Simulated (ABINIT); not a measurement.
# Mn2Ge (F-43m) in ABINIT: single point with LDA

Aim: the single point of Mn2Ge with LDA.

All numbers are computed with ABINIT 10.8.3 (patched build); they aren't measurements. Logs are shortened: lines on timing, memory, paths and dates and some standing lists are left out, and cuts for length are marked. The log counts tension as positive stress, the text compression.

## Step 1: Starting point

The structure is cubic, space group F-43m (No. 216). Conventional cell: a = 5.462 Å, b = 5.462 Å, c = 5.462 Å, α = 90.00°, β = 90.00°, γ = 90.00°. Around Ge (site symmetry -43m) lie 4 Mn at 2.37 Å. Around Mn (site symmetry -43m) lie 4 Mn at 2.37 Å. Mn (site symmetry -43m) is surrounded by 4 Ge at 2.37 Å and 4 Mn at 2.37 Å.

The cell comes from a database or a generator and needn't be the stable form of this composition.

## Step 2: Single point, LDA, collinear spin, ferromagnetic start

Contents of run.abi:

```
# Pseudopotentials
pp_dirpath "./"
pseudos "Ge.upf, Mn.upf"

# Structure
acell 3*1.0
rprim
     0.0000000000     5.1607645676     5.1607645676
     5.1607645676     0.0000000000     5.1607645676
     5.1607645676     5.1607645676     0.0000000000
ntypat 2
znucl 32 25
natom 3
typat 1 2 2
xcart
     4.0964385000     4.0964385000     4.0964385000
     1.3654795000     1.3654795000     1.3654795000
     0.0000000000     0.0000000000     0.0000000000 Angstrom

# Plane-wave basis
ecut 46.0

# k points
kptopt 1
ngkpt 6 6 6
nshiftk 1
shiftk 0.0 0.0 0.0

# Exchange and correlation
ixc 7

# Bands and occupations
nband 29
occopt 3
tsmear 0.05 eV

# Spin
nsppol 2
spinat
     0.0000000000     0.0000000000     0.0000000000
     0.0000000000     0.0000000000     4.0000000000
     0.0000000000     0.0000000000     4.0000000000

# SCF cycle
nstep 100
tolvrs 1.0e-10

# Output
iomode 3
prtwf 0
prteig 0
prtebands 0
enunit 1
prtden 1
prtvha 1
prtvclmb 1
prtpot 1
```

Potentials or basis: PseudoDojo NC SR LDA v0.4.1 standard.

Launch:

```console
mpirun --bind-to none -np 4 abinit run.abi > log 2>&1
```

run.abo:

```text
.Version 10.8.3 of ABINIT
 Symmetries : space group F-4 3 m (#216); Bravais cF (face-center cubic)
================================================================================
 Values of the parameters that define the memory need of the present run
     intxc =       0    ionmov =       0      iscf =       7    lmnmax =       6
     lnmax =       6     mgfft =      48  mpssoang =       3    mqgrid =    3001
     natom =       3  nloc_mem =       1    nspden =       2   nspinor =       1
    nsppol =       2      nsym =      24    n1xccc =    2501    ntypat =       2
    occopt =       3   xclevel =       1
       mpw =        4110          nfft =      110592          nkpt =          16
================================================================================
================================================================================

--------------------------------------------------------------------------------
------------- Echo of variables that govern the present computation ------------
--------------------------------------------------------------------------------
 -outvars: echo values of preprocessed input variables --------
            acell      1.0000000000E+00  1.0000000000E+00  1.0000000000E+00 Bohr
              amu      7.26100000E+01  5.49380500E+01
             ecut      4.60000000E+01 Hartree
           enunit           1
              ixc           7
         kptrlatt        6    0    0      0    6    0      0    0    6
          kptrlen      4.37905395E+01
            natom           3
            nband          29
            ngfft          48      48      48
             nkpt          16
           nspden           2
           nsppol           2
            nstep         100
             nsym          24
           ntypat           2
           occopt           3
        prtebands           0
           prteig           0
           prtpot           1
         prtvclmb           1
           prtvha           1
            prtwf           0
            rprim      0.0000000000E+00  5.1607645676E+00  5.1607645676E+00
                       5.1607645676E+00  0.0000000000E+00  5.1607645676E+00
                       5.1607645676E+00  5.1607645676E+00  0.0000000000E+00
          spgroup         216
           spinat      0.0000000000E+00  0.0000000000E+00  0.0000000000E+00
                       0.0000000000E+00  0.0000000000E+00  4.0000000000E+00
                       0.0000000000E+00  0.0000000000E+00  4.0000000000E+00
           tolvrs      1.00000000E-10
           tsmear      1.83746611E-03 Hartree
            typat      1  2  2
           xangst      4.0964384982E+00  4.0964384982E+00  4.0964384982E+00
                       1.3654795000E+00  1.3654795000E+00  1.3654795000E+00
                       9.2155957055E-10  9.2155957055E-10  9.2155957055E-10
            xcart      7.7411468531E+00  7.7411468531E+00  7.7411468531E+00
                       2.5803822855E+00  2.5803822855E+00  2.5803822855E+00
                       1.7414951971E-09  1.7414951971E-09  1.7414951971E-09
             xred      7.5000000017E-01  7.5000000017E-01  7.5000000017E-01
                       2.5000000017E-01  2.5000000017E-01  2.5000000017E-01
                       1.6872453434E-10  1.6872453434E-10  1.6872453434E-10
            znucl       32.00000   25.00000

================================================================================

 chkinp: Checking input parameters for consistency.

================================================================================
== DATASET  1 ==================================================================

--- !DatasetInfo
iteration_state: {dtset: 1, }
dimensions: {natom: 3, nkpt: 16, mband: 29, nsppol: 2, nspinor: 1, nspden: 2, mpw: 4110, }
cutoff_energies: {ecut:  46.0, pawecutdg:  -1.0, }
electrons: {nelect:   4.40000000E+01, charge:   0.00000000E+00, occopt:   3.00000000E+00, tsmear:   1.83746611E-03, }
meta: {optdriver: 0, ionmov: 0, optcell: 0, iscf: 7, paral_kgb: 0, }
...

 Exchange-correlation functional for the present dataset will be:
  LDA: Perdew-Wang 92 LSD fit to Ceperley-Alder data - ixc=7
  J.P.Perdew and Y.Wang, PRB 45, 13244 (1992)

 Real(R)+Recip(G) space primitive vectors, cartesian coordinates (Bohr,Bohr^-1):
 R(1)=  0.0000000  5.1607646  5.1607646  G(1)= -0.0968849  0.0968849  0.0968849
[... 72 lines left out ...]
lattice_volume:   2.7489835E+02
convergence: {deltae: -1.165E-11, res2:  3.204E-11, residm:  2.651E-05, diffor: null, }
etotal    :  -3.06834908E+02
entropy   :   0.00000000E+00
fermie    :   3.44494744E-01
cartesian_stress_tensor: # hartree/bohr^3
- [  4.37528649E-04,   0.00000000E+00,   0.00000000E+00, ]
- [  0.00000000E+00,   4.37528649E-04,   0.00000000E+00, ]
- [  0.00000000E+00,   0.00000000E+00,   4.37528649E-04, ]
pressure_GPa:  -1.2873E+01
xred      :
- [  7.5000E-01,   7.5000E-01,   7.5000E-01, Ge]
- [  2.5000E-01,   2.5000E-01,   2.5000E-01, Mn]
- [  1.6872E-10,   1.6872E-10,   1.6872E-10, Mn]
cartesian_forces: # hartree/bohr
- [  3.56183491E-26,   3.56183491E-26,  -1.06855047E-25, ]
- [  3.56183491E-26,   3.56183491E-26,  -1.06855047E-25, ]
- [ -7.12366982E-26,  -7.12366982E-26,   2.13710094E-25, ]
force_length_stats: {min:   1.18132700E-25, max:   2.36265399E-25, mean:   1.57510266E-25, }
...

 Integrated electronic and magnetization densities in atomic spheres:
 ------------------------------------------------------------------------------------------------------------
 Radius=ratsph(iatom), smearing ratsm=  0.0000. Diff(up-dn)=approximate z local magnetic moment.
    Atom    Radius    up_density   dn_density  Total(up+dn)  Diff(up-dn)
    1 Ge   2.00000     5.822954     5.822954     11.645908     0.000000
    2 Mn   2.00000     6.499388     6.499393     12.998781    -0.000005
    3 Mn   2.00000     6.586104     6.586099     13.172203     0.000004
 ------------------------------------------------------------------------------------------------------------
  Sum:                18.908445    18.908446     37.816891    -0.000001
 Total magnetization (from the atomic spheres):               -0.000001
 Total magnetization (exact up - dn):                         -0.000001

================================================================================

 ----iterations are completed or convergence reached----

 Mean square residual over all n,k,spin=   50.022E-09; max=  26.505E-06
 reduced coordinates (array xred) for    3 atoms
       0.750000000169      0.750000000169      0.750000000169
       0.250000000169      0.250000000169      0.250000000169
       0.000000000169      0.000000000169      0.000000000169
 rms dE/dt=  6.3676E-25; max dE/dt=  1.1029E-24; dE/dt below (all hartree)
    1       0.000000000000      0.000000000000      0.000000000000
    2       0.000000000000      0.000000000000      0.000000000000
    3      -0.000000000000     -0.000000000000      0.000000000000

 cartesian coordinates (angstrom) at end:
    1      4.09643849815688     4.09643849815688     4.09643849815688
    2      1.36547950000000     1.36547950000000     1.36547950000000
    3      0.00000000092156     0.00000000092156     0.00000000092156

 cartesian forces (hartree/bohr) at end:
    1      0.00000000000000     0.00000000000000    -0.00000000000000
    2      0.00000000000000     0.00000000000000    -0.00000000000000
    3     -0.00000000000000    -0.00000000000000     0.00000000000000
 frms,max,avg= 9.6454945E-26 2.1371009E-25   0.000E+00  0.000E+00  0.000E+00 h/b

 cartesian forces (eV/Angstrom) at end:
    1      0.00000000000000     0.00000000000000    -0.00000000000000
    2      0.00000000000000     0.00000000000000    -0.00000000000000
    3     -0.00000000000000    -0.00000000000000     0.00000000000000
 frms,max,avg= 4.9599127E-24 1.0989415E-23   0.000E+00  0.000E+00  0.000E+00 e/A
 length scales=  1.000000000000  1.000000000000  1.000000000000 bohr
              =  0.529177210544  0.529177210544  0.529177210544 angstroms
 Fermi (or HOMO) energy (eV) =   9.37418   Average Vxc (eV)= -13.19089
 Eigenvalues (   eV  ) for nkpt=  16  k points, SPIN UP:
 kpt#   1, nband= 29, wtk=  0.00463, kpt=  0.0000  0.0000  0.0000 (reduced coord)
 -69.15139  -68.76165  -38.32011  -38.32011  -38.32011  -37.87960  -37.87960  -37.87960
 -14.69137  -14.69137  -14.69137  -14.67712  -14.67712   -1.71357    6.71498    6.71498
   6.71498    7.09476    7.09476    8.34788    8.34788    8.34788   10.47180   10.47180
  14.48900   14.48900   14.48900   14.54744   18.35264
 prteigrs : prtvol=0 or 1, do not print more k-points.

 Eigenvalues (   eV  ) for nkpt=  16  k points, SPIN DOWN:
 kpt#   1, nband= 29, wtk=  0.00463, kpt=  0.0000  0.0000  0.0000 (reduced coord)
 -69.15140  -68.76165  -38.32011  -38.32011  -38.32011  -37.87960  -37.87960  -37.87960
 -14.69137  -14.69137  -14.69137  -14.67712  -14.67712   -1.71357    6.71499    6.71499
   6.71499    7.09476    7.09476    8.34788    8.34788    8.34788   10.47180   10.47180
  14.48900   14.48900   14.48900   14.54744   18.35263
 prteigrs : prtvol=0 or 1, do not print more k-points.

--- !EnergyTerms
iteration_state     : {dtset: 1, }
comment             : Components of total free energy in Hartree
kinetic             :  1.62898693170975E+02
hartree             :  7.83657391673936E+01
xc                  : -5.76770649094333E+01
Ewald energy        : -1.99446852860046E+02
psp_core            :  1.00786169652223E+01
local_psp           : -2.39936458867196E+02
non_local_psp       : -6.11169772945337E+01
internal            : -3.06834304627619E+02
'-kT*entropy'       : -6.03203818527333E-04
total_energy        : -3.06834907831437E+02
total_energy_eV     : -8.34940319075122E+03
band_energy         : -2.80653222457267E+01
...

 Cartesian components of stress tensor (hartree/bohr^3)
  sigma(1 1)=  4.37528649E-04  sigma(3 2)=  0.00000000E+00
  sigma(2 2)=  4.37528649E-04  sigma(3 1)=  0.00000000E+00
  sigma(3 3)=  4.37528649E-04  sigma(2 1)=  0.00000000E+00

-Cartesian components of stress tensor (GPa)         [Pressure= -1.2873E+01 GPa]
- sigma(1 1)=  1.28725373E+01  sigma(3 2)=  0.00000000E+00
- sigma(2 2)=  1.28725373E+01  sigma(3 1)=  0.00000000E+00
- sigma(3 3)=  1.28725373E+01  sigma(2 1)=  0.00000000E+00

== END DATASET(S) ==============================================================
================================================================================

 -outvars: echo values of variables after computation  --------
            acell      1.0000000000E+00  1.0000000000E+00  1.0000000000E+00 Bohr
           etotal     -3.0683490783E+02
            fcart      3.5618349082E-26  3.5618349082E-26 -1.0685504725E-25
                       3.5618349082E-26  3.5618349082E-26 -1.0685504725E-25
                      -7.1236698165E-26 -7.1236698165E-26  2.1371009449E-25
            rprim      0.0000000000E+00  5.1607645676E+00  5.1607645676E+00
                       5.1607645676E+00  0.0000000000E+00  5.1607645676E+00
                       5.1607645676E+00  5.1607645676E+00  0.0000000000E+00
           strten      4.3752864933E-04  4.3752864933E-04  4.3752864933E-04
                       0.0000000000E+00  0.0000000000E+00  0.0000000000E+00
           xangst      4.0964384982E+00  4.0964384982E+00  4.0964384982E+00
                       1.3654795000E+00  1.3654795000E+00  1.3654795000E+00
                       9.2155957055E-10  9.2155957055E-10  9.2155957055E-10
             xred      7.5000000017E-01  7.5000000017E-01  7.5000000017E-01
                       2.5000000017E-01  2.5000000017E-01  2.5000000017E-01
                       1.6872453434E-10  1.6872453434E-10  1.6872453434E-10
 Calculation completed.
```

It took 71 s on 4 MPI ranks of Arm Neoverse V2, shared host; peak memory 0.44 GiB.

Results:

```
Free energy                                           : -8349.4032 eV
Pressure                                              : -12.9 GPa
Band gap on the k mesh                                : none (metal or under the smearing width)
Net moment                                            : 0.00 μB per cell
Valence electrons inside the program's atomic spheres : Ge 11.65; Mn 13.00, 13.17
```

Caveat: the starting moments collapsed, and a magnetic state may lie lower.
